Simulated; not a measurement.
# AgI: input, output and frames of a trajectory

Method: DFT PBE, scalar-relativistic, plane waves, PAW. Cutoff 420 eV, shifted (0.5, 0.5, 0.5 steps) 2×2×2 k-points, Fermi–Dirac smearing of 0.069 eV. The mesh is coarse. No spin polarisation.

16 atoms, starting at 1.02 times the perfect crystal's volume (space group Fm-3m, the cell as given, not relaxed at this level); constant energy, velocities drawn at 800 K, fixed cell; 15 steps of 6 fs. The run is short and not equilibrated. The time step is on the long side.

Self-consistency was reached.

The run took 75 s on 4 threads of Intel(R) Xeon(R) Platinum 8488C (Sapphire Rapids), on a shared host, peak memory 1.9 GiB.

Command:
```bash
dft run input.yaml --threads 4 --pin off --max-ram 5120MiB --backend cpu --events-out ev --progress --plain --runs-dir out
```

Input:
```yaml
crystal:
  lattice:
    - [-6.2098554953, 0.0, 6.2098554953]
    - [-6.2098554953, -6.2098554953, 0.0]
    - [0.0, -6.2098554953, 6.2098554953]
  atoms:
    - { symbol: Ag, position: [0.0, 0.5, 0.0] }
    - { symbol: Ag, position: [0.0, 0.0, 0.0] }
    - { symbol: Ag, position: [0.0, 0.5, 0.5] }
    - { symbol: Ag, position: [0.0, 0.0, 0.5] }
    - { symbol: Ag, position: [0.5, 0.5, 0.0] }
    - { symbol: Ag, position: [0.5, 0.0, 0.0] }
    - { symbol: Ag, position: [0.5, 0.5, 0.5] }
    - { symbol: Ag, position: [0.5, 0.0, 0.5] }
    - { symbol: I, position: [0.25, 0.75, 0.25] }
    - { symbol: I, position: [0.25, 0.25, 0.25] }
    - { symbol: I, position: [0.25, 0.75, 0.75] }
    - { symbol: I, position: [0.25, 0.25, 0.75] }
    - { symbol: I, position: [0.75, 0.75, 0.25] }
    - { symbol: I, position: [0.75, 0.25, 0.25] }
    - { symbol: I, position: [0.75, 0.75, 0.75] }
    - { symbol: I, position: [0.75, 0.25, 0.75] }
basis:
  ecutwfc: 420
kpoints:
  mp_grid: { grid: [2, 2, 2], shift: [0.5, 0.5, 0.5] }
hamiltonian:
  xc: pbe
scf:
  occupations: { method: fermi_dirac, width: 0.0689 }
  lower_state_search: "off"
  convergence: { dr2_threshold: 1.0e-07 }
output:
  forces: true
  stress: true
md:
  timestep: 6.0
  n_steps: 15
  ensemble: nve
  temperature: 800.0
  initial_velocities: maxwell_boltzmann
  seed: 65540
```

Output (its end):
```
...
SCF converged after 7 iterations
Free energy (F): -120829.769197 eV
Harris-Foulkes:  -120829.769197 eV  (|F-HF|=1.24e-8)
Internal energy: -120829.769169 eV  (E = F + TS)
E sigma→0 (E₀):  -120829.769183 eV
Entropy (-TS):   -0.000028 eV (-0.002 meV/atom)
Fermi energy:    9.207565 eV
--- Per-component energies (eV) ---
  E_band       = -5709.646343
  E_kinetic    = 5733.710716
  E_local      = -39094.233815  (includes V_loc(G=0)·N_el)
  E_nonlocal   = -62.675852
  E_hartree    = 18630.269685
  E_xc         = -2490.057644
  E_vxc        = -2889.520377  (∫ρ·V_xc dr)
  E_paw        = -69767.763613  (= ΣΔE_a)
  E_vpaw       = -6657.469019  (= ΣTr[D̂ρ^β])
  E_aug_tail   = 0.002457  (compensation charges beyond the density's cutoff)
  E_ewald      = -33779.021102
  E_smearing   = -0.000028  (= −TS)
  E_closure    = 0.000000  (closes the sum)
  Σ components = -120829.769197   (vs F -120829.769197, Δ=0.00e0)
--- Forces (eV/Å), atoms counted from 1 ---
  atom   1  Ag    -0.24880422    -0.00276592     0.43041466
  atom   2  Ag     0.09382373     0.20999597     0.35621950
  atom   3  Ag     0.06769332    -0.04248035    -0.27713464
  atom   4  Ag    -0.01390051     0.06299649    -0.37763938
  atom   5  Ag    -0.05136797    -0.20807866    -0.08972736
  atom   6  Ag     0.09294570    -0.02519414     0.07872553
  atom   7  Ag    -0.09423839    -0.17788612     0.50817045
  atom   8  Ag     0.09728430    -0.07958535     0.40799041
  atom   9  I     -0.10624585    -0.23404750    -0.77832704
  atom  10  I      0.12284925     0.16832889    -0.68478074
  atom  11  I      0.17844530     0.45296158     0.44948587
  atom  12  I     -0.09649771    -0.27974986     0.58352230
  atom  13  I      0.34335307    -0.02715255     0.25431385
  atom  14  I     -0.11013580    -0.05972840     0.55795511
  atom  15  I     -0.21456390     0.16715130    -0.45642858
  atom  16  I     -0.06061116     0.07522609    -0.96273916
  max |Σ_I F_I| component: 2.92e-5 eV/Å
--- Stress (GPa, compression-positive) ---
        0.323745      -0.148467       0.093218
       -0.148467       0.306700       0.261359
        0.093218       0.261359       1.955728
  P = ⅓ Tr σ = 0.8621 GPa (8.621 kbar)
--- MD trajectory: 15 steps, t = 0.0 → 90.0 fs ---
  final state: T = 412.5 K   F+E_penalty+E_count = -120829.76919712 eV   E_kin = 0.799862 eV
  conserved energy: peak-to-peak 1.408e-3 eV (8.803e-5 eV/atom) over 90.0 fs
```

Frames along the run (Å, eV/Å; dE is the potential energy from the first frame):

```xyz
16
Lattice="-6.210 0.000 6.210 -6.210 -6.210 0.000 0.000 -6.210 6.210" Properties=species:S:1:pos:R:3:forces:R:3 pbc="T T T" time_fs=0.00 dE_eV=0.0000 T_K=800
Ag   -3.105   -3.105    0.000    0.000    0.000    0.000
Ag    0.000    0.000    0.000    0.000    0.000    0.000
Ag   -3.105   -6.210    3.105    0.000    0.000    0.000
Ag    0.000   -3.105    3.105    0.000    0.000    0.000
Ag   -6.210   -3.105    3.105    0.000    0.000    0.000
Ag   -3.105    0.000    3.105    0.000    0.000    0.000
Ag   -6.210   -6.210    6.210    0.000    0.000    0.000
Ag   -3.105   -3.105    6.210    0.000    0.000    0.000
I    -6.210   -6.210    3.105    0.000    0.000    0.000
I    -3.105   -3.105    3.105    0.000    0.000    0.000
I    -6.210   -9.315    6.210    0.000    0.000    0.000
I    -3.105   -6.210    6.210    0.000    0.000    0.000
I    -9.315   -6.210    6.210    0.000    0.000    0.000
I    -6.210   -3.105    6.210    0.000    0.000    0.000
I    -9.315   -9.315    9.315    0.000    0.000    0.000
I    -6.210   -6.210    9.315    0.000    0.000    0.000
16
Lattice="-6.210 0.000 6.210 -6.210 -6.210 0.000 0.000 -6.210 6.210" Properties=species:S:1:pos:R:3:forces:R:3 pbc="T T T" time_fs=6.00 dE_eV=0.0059 T_K=797
Ag   -3.089   -3.096   -0.032   -0.018   -0.002    0.023
Ag   -0.011   -0.022   -0.007    0.005    0.018    0.024
Ag   -3.119   -6.218    3.125    0.004    0.005   -0.030
Ag    0.006   -3.110    3.126    0.001    0.010   -0.016
Ag   -6.192   -3.095    3.105   -0.005   -0.011   -0.012
Ag   -3.120    0.004    3.090    0.010   -0.010    0.007
Ag   -6.230   -6.209    6.205    0.002   -0.015    0.015
Ag   -3.115   -3.086    6.186    0.017   -0.001    0.014
I    -6.208   -6.198    3.134   -0.016   -0.031   -0.038
I    -3.097   -3.122    3.117    0.011    0.031   -0.048
I    -6.198   -9.327    6.204    0.015    0.044    0.027
I    -3.095   -6.188    6.203   -0.008   -0.039    0.052
I    -9.335   -6.208    6.200    0.026   -0.011    0.031
I    -6.210   -3.110    6.204   -0.024   -0.002    0.060
I    -9.301   -9.316    9.312   -0.022    0.017   -0.022
I    -6.208   -6.217    9.339    0.002   -0.002   -0.085
16
Lattice="-6.210 0.000 6.210 -6.210 -6.210 0.000 0.000 -6.210 6.210" Properties=species:S:1:pos:R:3:forces:R:3 pbc="T T T" time_fs=12.00 dE_eV=0.0232 T_K=788
Ag   -3.073   -3.087   -0.063   -0.037   -0.005    0.044
Ag   -0.023   -0.044   -0.013    0.011    0.037    0.048
Ag   -3.134   -6.226    3.144    0.007    0.008   -0.059
Ag    0.013   -3.115    3.147    0.001    0.018   -0.032
Ag   -6.175   -3.086    3.105   -0.011   -0.023   -0.024
Ag   -3.135    0.008    3.075    0.020   -0.018    0.013
Ag   -6.249   -6.207    6.200    0.001   -0.029    0.031
Ag   -3.125   -3.066    6.163    0.034   -0.003    0.032
I    -6.207   -6.186    3.163   -0.032   -0.061   -0.078
I    -3.089   -3.139    3.129    0.022    0.060   -0.095
I    -6.186   -9.339    6.198    0.031    0.087    0.055
I    -3.085   -6.166    6.197   -0.015   -0.075    0.107
I    -9.354   -6.206    6.190    0.052   -0.022    0.059
I    -6.210   -3.115    6.198   -0.047   -0.005    0.118
I    -9.288   -9.317    9.309   -0.043    0.033   -0.047
I    -6.207   -6.225    9.364    0.004   -0.003   -0.171
16
Lattice="-6.210 0.000 6.210 -6.210 -6.210 0.000 0.000 -6.210 6.210" Properties=species:S:1:pos:R:3:forces:R:3 pbc="T T T" time_fs=18.00 dE_eV=0.0516 T_K=773
Ag   -3.057   -3.078   -0.095   -0.056   -0.008    0.064
Ag   -0.034   -0.066   -0.020    0.017    0.056    0.074
Ag   -3.148   -6.234    3.164    0.010    0.010   -0.088
Ag    0.019   -3.119    3.168    0.002    0.026   -0.050
Ag   -6.158   -3.076    3.106   -0.016   -0.035   -0.036
Ag   -3.150    0.012    3.060    0.029   -0.024    0.019
Ag   -6.269   -6.206    6.194   -0.001   -0.042    0.050
Ag   -3.134   -3.047    6.140    0.049   -0.004    0.054
I    -6.205   -6.174    3.192   -0.047   -0.089   -0.120
I    -3.081   -3.155    3.141    0.033    0.088   -0.144
I    -6.175   -9.351    6.192    0.047    0.129    0.085
I    -3.075   -6.144    6.190   -0.021   -0.110    0.163
I    -9.374   -6.205    6.181    0.079   -0.032    0.084
I    -6.210   -3.121    6.193   -0.068   -0.009    0.173
I    -9.275   -9.318    9.306   -0.063    0.049   -0.072
I    -6.205   -6.232    9.388    0.005   -0.003   -0.257
16
Lattice="-6.210 0.000 6.210 -6.210 -6.210 0.000 0.000 -6.210 6.210" Properties=species:S:1:pos:R:3:forces:R:3 pbc="T T T" time_fs=30.00 dE_eV=0.1387 T_K=729
Ag   -3.026   -3.061   -0.157   -0.093   -0.015    0.108
Ag   -0.057   -0.108   -0.032    0.030    0.092    0.132
Ag   -3.177   -6.250    3.201    0.018    0.009   -0.145
Ag    0.032   -3.128    3.209    0.002    0.038   -0.089
Ag   -6.123   -3.057    3.106   -0.026   -0.061   -0.058
Ag   -3.180    0.020    3.030    0.044   -0.033    0.029
Ag   -6.309   -6.204    6.185   -0.010   -0.067    0.100
Ag   -3.153   -3.009    6.094    0.076   -0.008    0.110
I    -6.202   -6.152    3.249   -0.074   -0.138   -0.216
I    -3.065   -3.188    3.164    0.053    0.136   -0.249
I    -6.151   -9.374    6.181    0.078    0.209    0.150
I    -3.056   -6.102    6.179   -0.033   -0.170    0.280
I    -9.412   -6.202    6.162    0.134   -0.049    0.130
I    -6.211   -3.131    6.184   -0.104   -0.018    0.277
I    -9.249   -9.319    9.300   -0.100    0.078   -0.131
I    -6.202   -6.247    9.433    0.006   -0.001   -0.429
16
Lattice="-6.210 0.000 6.210 -6.210 -6.210 0.000 0.000 -6.210 6.210" Properties=species:S:1:pos:R:3:forces:R:3 pbc="T T T" time_fs=36.00 dE_eV=0.1955 T_K=699
Ag   -3.011   -3.052   -0.187   -0.112   -0.018    0.133
Ag   -0.068   -0.129   -0.037    0.036    0.109    0.165
Ag   -3.192   -6.258    3.220    0.021    0.006   -0.172
Ag    0.038   -3.133    3.229    0.002    0.042   -0.112
Ag   -6.106   -3.048    3.105   -0.031   -0.074   -0.068
Ag   -3.194    0.024    3.015    0.051   -0.035    0.033
Ag   -6.329   -6.204    6.181   -0.016   -0.079    0.133
Ag   -3.162   -2.990    6.071    0.086   -0.009    0.145
I    -6.201   -6.141    3.276   -0.086   -0.159   -0.271
I    -3.057   -3.203    3.174    0.063    0.155   -0.306
I    -6.138   -9.384    6.176    0.093    0.245    0.185
I    -3.046   -6.082    6.175   -0.040   -0.196    0.339
I    -9.431   -6.200    6.153    0.162   -0.056    0.150
I    -6.212   -3.136    6.180   -0.118   -0.023    0.324
I    -9.237   -9.319    9.296   -0.116    0.091   -0.163
I    -6.200   -6.255    9.454    0.005    0.002   -0.515
16
Lattice="-6.210 0.000 6.210 -6.210 -6.210 0.000 0.000 -6.210 6.210" Properties=species:S:1:pos:R:3:forces:R:3 pbc="T T T" time_fs=42.00 dE_eV=0.2593 T_K=666
Ag   -2.996   -3.044   -0.218   -0.131   -0.020    0.161
Ag   -0.079   -0.150   -0.042    0.043    0.125    0.199
Ag   -3.206   -6.266    3.237    0.025    0.001   -0.198
Ag    0.044   -3.137    3.249    0.002    0.047   -0.138
Ag   -6.089   -3.039    3.105   -0.036   -0.088   -0.076
Ag   -3.209    0.028    3.001    0.057   -0.037    0.037
Ag   -6.348   -6.203    6.177   -0.024   -0.091    0.170
Ag   -3.171   -2.971    6.049    0.095   -0.011    0.183
I    -6.200   -6.130    3.303   -0.095   -0.178   -0.330
I    -3.048   -3.219    3.184    0.073    0.172   -0.366
I    -6.126   -9.394    6.172    0.107    0.279    0.220
I    -3.037   -6.062    6.172   -0.047   -0.219    0.396
I    -9.449   -6.199    6.145    0.189   -0.062    0.169
I    -6.213   -3.142    6.178   -0.129   -0.028    0.369
I    -9.225   -9.319    9.291   -0.132    0.103   -0.198
I    -6.198   -6.263    9.474    0.003    0.007   -0.598
16
Lattice="-6.210 0.000 6.210 -6.210 -6.210 0.000 0.000 -6.210 6.210" Properties=species:S:1:pos:R:3:forces:R:3 pbc="T T T" time_fs=48.00 dE_eV=0.3284 T_K=631
Ag   -2.982   -3.035   -0.247   -0.148   -0.022    0.192
Ag   -0.090   -0.170   -0.047    0.049    0.139    0.233
Ag   -3.220   -6.274    3.254    0.029   -0.004   -0.222
Ag    0.051   -3.141    3.268    0.001    0.050   -0.166
Ag   -6.072   -3.031    3.104   -0.040   -0.102   -0.084
Ag   -3.223    0.031    2.986    0.062   -0.037    0.040
Ag   -6.368   -6.203    6.173   -0.032   -0.103    0.213
Ag   -3.180   -2.952    6.027    0.102   -0.013    0.224
I    -6.200   -6.121    3.329   -0.103   -0.194   -0.394
I    -3.040   -3.233    3.192    0.082    0.184   -0.426
I    -6.113   -9.403    6.168    0.119    0.311    0.257
I    -3.027   -6.042    6.169   -0.054   -0.239    0.450
I    -9.467   -6.198    6.137    0.216   -0.066    0.187
I    -6.215   -3.147    6.176   -0.137   -0.033    0.409
I    -9.213   -9.319    9.287   -0.146    0.114   -0.235
I    -6.197   -6.270    9.492   -0.001    0.013   -0.678
16
Lattice="-6.210 0.000 6.210 -6.210 -6.210 0.000 0.000 -6.210 6.210" Properties=species:S:1:pos:R:3:forces:R:3 pbc="T T T" time_fs=54.00 dE_eV=0.4005 T_K=594
Ag   -2.968   -3.027   -0.276   -0.166   -0.022    0.226
Ag   -0.101   -0.190   -0.050    0.055    0.153    0.267
Ag   -3.234   -6.282    3.271    0.034   -0.010   -0.244
Ag    0.057   -3.145    3.287    0.000    0.053   -0.196
Ag   -6.055   -3.023    3.103   -0.043   -0.116   -0.090
Ag   -3.237    0.035    2.972    0.067   -0.036    0.043
Ag   -6.388   -6.204    6.171   -0.042   -0.115    0.260
Ag   -3.188   -2.932    6.007    0.106   -0.015    0.266
I    -6.200   -6.111    3.353   -0.109   -0.208   -0.460
I    -3.031   -3.248    3.199    0.091    0.193   -0.487
I    -6.100   -9.411    6.165    0.131    0.340    0.294
I    -3.018   -6.024    6.168   -0.061   -0.255    0.498
I    -9.484   -6.197    6.130    0.242   -0.068    0.202
I    -6.217   -3.153    6.176   -0.142   -0.038    0.446
I    -9.201   -9.318    9.281   -0.159    0.124   -0.273
I    -6.195   -6.278    9.508   -0.005    0.020   -0.753
16
Lattice="-6.210 0.000 6.210 -6.210 -6.210 0.000 0.000 -6.210 6.210" Properties=species:S:1:pos:R:3:forces:R:3 pbc="T T T" time_fs=60.00 dE_eV=0.4733 T_K=556
Ag   -2.955   -3.018   -0.305   -0.182   -0.021    0.262
Ag   -0.112   -0.210   -0.053    0.061    0.165    0.298
Ag   -3.248   -6.290    3.286    0.038   -0.017   -0.262
Ag    0.063   -3.149    3.305   -0.001    0.056   -0.228
Ag   -6.038   -3.015    3.102   -0.046   -0.131   -0.094
Ag   -3.251    0.038    2.958    0.072   -0.035    0.046
Ag   -6.409   -6.204    6.169   -0.052   -0.126    0.310
Ag   -3.196   -2.913    5.987    0.108   -0.018    0.306
I    -6.200   -6.103    3.377   -0.113   -0.219   -0.528
I    -3.022   -3.261    3.205    0.100    0.197   -0.544
I    -6.086   -9.418    6.163    0.141    0.366    0.329
I    -3.009   -6.005    6.168   -0.068   -0.267    0.540
I    -9.500   -6.197    6.123    0.267   -0.068    0.217
I    -6.219   -3.158    6.177   -0.143   -0.042    0.478
I    -9.190   -9.318    9.275   -0.171    0.132   -0.311
I    -6.193   -6.285    9.523   -0.011    0.028   -0.819
16
Lattice="-6.210 0.000 6.210 -6.210 -6.210 0.000 0.000 -6.210 6.210" Properties=species:S:1:pos:R:3:forces:R:3 pbc="T T T" time_fs=72.00 dE_eV=0.6097 T_K=486
Ag   -2.930   -3.001   -0.359   -0.213   -0.016    0.336
Ag   -0.132   -0.247   -0.055    0.073    0.186    0.345
Ag   -3.276   -6.306    3.315    0.048   -0.030   -0.283
Ag    0.076   -3.156    3.339   -0.005    0.060   -0.293
Ag   -6.005   -3.000    3.098   -0.050   -0.161   -0.098
Ag   -3.278    0.045    2.930    0.080   -0.031    0.054
Ag   -6.450   -6.207    6.168   -0.072   -0.149    0.407
Ag   -3.211   -2.876    5.950    0.107   -0.031    0.373
I    -6.201   -6.087    3.419   -0.114   -0.232   -0.655
I    -3.002   -3.287    3.213    0.114    0.195   -0.637
I    -6.058   -9.430    6.161    0.159    0.410    0.393
I    -2.992   -5.972    6.173   -0.082   -0.282    0.595
I    -9.531   -6.196    6.111    0.308   -0.060    0.239
I    -6.225   -3.170    6.182   -0.137   -0.050    0.527
I    -9.170   -9.315    9.260   -0.192    0.148   -0.384
I    -6.190   -6.300    9.544   -0.026    0.046   -0.919
16
Lattice="-6.210 0.000 6.210 -6.210 -6.210 0.000 0.000 -6.210 6.210" Properties=species:S:1:pos:R:3:forces:R:3 pbc="T T T" time_fs=78.00 dE_eV=0.6678 T_K=456
Ag   -2.918   -2.993   -0.384   -0.226   -0.013    0.372
Ag   -0.142   -0.264   -0.055    0.079    0.195    0.358
Ag   -3.289   -6.314    3.328    0.054   -0.035   -0.287
Ag    0.082   -3.159    3.355   -0.008    0.061   -0.325
Ag   -5.989   -2.994    3.096   -0.051   -0.177   -0.097
Ag   -3.291    0.048    2.916    0.085   -0.029    0.060
Ag   -6.470   -6.209    6.170   -0.081   -0.159    0.450
Ag   -3.218   -2.857    5.933    0.105   -0.042    0.395
I    -6.202   -6.080    3.438   -0.112   -0.235   -0.708
I    -2.992   -3.300    3.214    0.119    0.188   -0.668
I    -6.043   -9.434    6.162    0.167    0.427    0.419
I    -2.983   -5.956    6.178   -0.088   -0.284    0.605
I    -9.545   -6.196    6.106    0.324   -0.052    0.247
I    -6.229   -3.176    6.187   -0.130   -0.054    0.543
I    -9.160   -9.313    9.251   -0.200    0.154   -0.415
I    -6.188   -6.307    9.551   -0.036    0.056   -0.949
16
Lattice="-6.210 0.000 6.210 -6.210 -6.210 0.000 0.000 -6.210 6.210" Properties=species:S:1:pos:R:3:forces:R:3 pbc="T T T" time_fs=84.00 dE_eV=0.7160 T_K=431
Ag   -2.908   -2.985   -0.408   -0.238   -0.008    0.403
Ag   -0.152   -0.281   -0.053    0.086    0.203    0.362
Ag   -3.303   -6.323    3.340    0.061   -0.040   -0.284
Ag    0.088   -3.162    3.369   -0.011    0.062   -0.353
Ag   -5.973   -2.988    3.094   -0.051   -0.192   -0.094
Ag   -3.304    0.051    2.902    0.089   -0.027    0.068
Ag   -6.491   -6.211    6.173   -0.089   -0.169    0.484
Ag   -3.224   -2.838    5.918    0.101   -0.058    0.407
I    -6.203   -6.074    3.455   -0.109   -0.236   -0.750
I    -2.982   -3.311    3.213    0.122    0.179   -0.684
I    -6.028   -9.437    6.164    0.173    0.441    0.438
I    -2.975   -5.941    6.184   -0.093   -0.283    0.601
I    -9.558   -6.196    6.102    0.336   -0.041    0.252
I    -6.233   -3.182    6.193   -0.121   -0.057    0.554
I    -9.152   -9.310    9.241   -0.208    0.161   -0.440
I    -6.187   -6.314    9.555   -0.048    0.066   -0.964
16
Lattice="-6.210 0.000 6.210 -6.210 -6.210 0.000 0.000 -6.210 6.210" Properties=species:S:1:pos:R:3:forces:R:3 pbc="T T T" time_fs=90.00 dE_eV=0.7527 T_K=412
Ag   -2.898   -2.977   -0.431   -0.249   -0.003    0.430
Ag   -0.162   -0.298   -0.050    0.094    0.210    0.356
Ag   -3.316   -6.331    3.351    0.068   -0.042   -0.277
Ag    0.095   -3.165    3.383   -0.014    0.063   -0.378
Ag   -5.957   -2.983    3.091   -0.051   -0.208   -0.090
Ag   -3.316    0.053    2.889    0.093   -0.025    0.079
Ag   -6.513   -6.214    6.178   -0.094   -0.178    0.508
Ag   -3.230   -2.820    5.904    0.097   -0.080    0.408
I    -6.204   -6.068    3.469   -0.106   -0.234   -0.778
I    -2.971   -3.322    3.210    0.123    0.168   -0.685
I    -6.012   -9.439    6.167    0.178    0.453    0.449
I    -2.967   -5.927    6.193   -0.096   -0.280    0.584
I    -9.570   -6.196    6.099    0.343   -0.027    0.254
I    -6.237   -3.189    6.201   -0.110   -0.060    0.558
I    -9.143   -9.307    9.229   -0.215    0.167   -0.456
I    -6.186   -6.320    9.557   -0.061    0.075   -0.963
```